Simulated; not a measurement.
**YSi$_{2}$Os$_{2}$ under strain**

Computed with DFT PBEsol, scalar-relativistic, plane waves, PAW. (420 eV cutoff, 10×10×4 k-mesh, Gaussian smearing of 0.10 eV, no spin polarisation)

Reference structure (relaxed):

```yaml
crystal:
  lattice:
    - [4.12694, 0.00000, 0.00000]
    - [0.00000, 4.12694, 0.00000]
    - [0.00000, 0.00000, 9.63787]
  atoms:
    - { symbol: Y, position: [0.00000, 0.00000, 0.00000] }
    - { symbol: Y, position: [0.50000, 0.50000, 0.50000] }
    - { symbol: Si, position: [0.00000, 0.00000, 0.37269] }
    - { symbol: Si, position: [0.50000, 0.50000, 0.12731] }
    - { symbol: Si, position: [0.50000, 0.50000, 0.87269] }
    - { symbol: Si, position: [0.00000, 0.00000, 0.62731] }
    - { symbol: Os, position: [0.00000, 0.50000, 0.25000] }
    - { symbol: Os, position: [0.50000, 0.00000, 0.25000] }
    - { symbol: Os, position: [0.50000, 0.00000, 0.75000] }
    - { symbol: Os, position: [0.00000, 0.50000, 0.75000] }
```

Deformation: biaxial strain in the a-b plane, with the length and tilt of c and the atoms relaxed, all within the symmetry that the strain leaves. Energies are extrapolated to zero smearing. On this cell's mesh the reference holds a stress of up to 0.12 GPa.

Spin–orbit coupling is left out, which can shift energies with elements as heavy as these.

Give the structure at -1.5 %.

```yaml
crystal:
  lattice:
    - [4.06504, 0.00000, 0.00000]
    - [0.00000, 4.06504, 0.00000]
    - [0.00000, 0.00000, 9.77892]
  atoms:
    - { symbol: Y, position: [0.00000, 0.00000, 0.00000] }
    - { symbol: Y, position: [0.50000, 0.50000, 0.50000] }
    - { symbol: Si, position: [0.00000, 0.00000, 0.37497] }
    - { symbol: Si, position: [0.50000, 0.50000, 0.12503] }
    - { symbol: Si, position: [0.50000, 0.50000, 0.87497] }
    - { symbol: Si, position: [0.00000, 0.00000, 0.62503] }
    - { symbol: Os, position: [0.00000, 0.50000, 0.25000] }
    - { symbol: Os, position: [0.50000, 0.00000, 0.25000] }
    - { symbol: Os, position: [0.50000, 0.00000, 0.75000] }
    - { symbol: Os, position: [0.00000, 0.50000, 0.75000] }
```
Space group I4/mmm (139), 6.6 meV/atom over the relaxed crystal.

Cost: 7 runs of about 20 core-minutes in all, on Arm Neoverse V2 (shared hosts).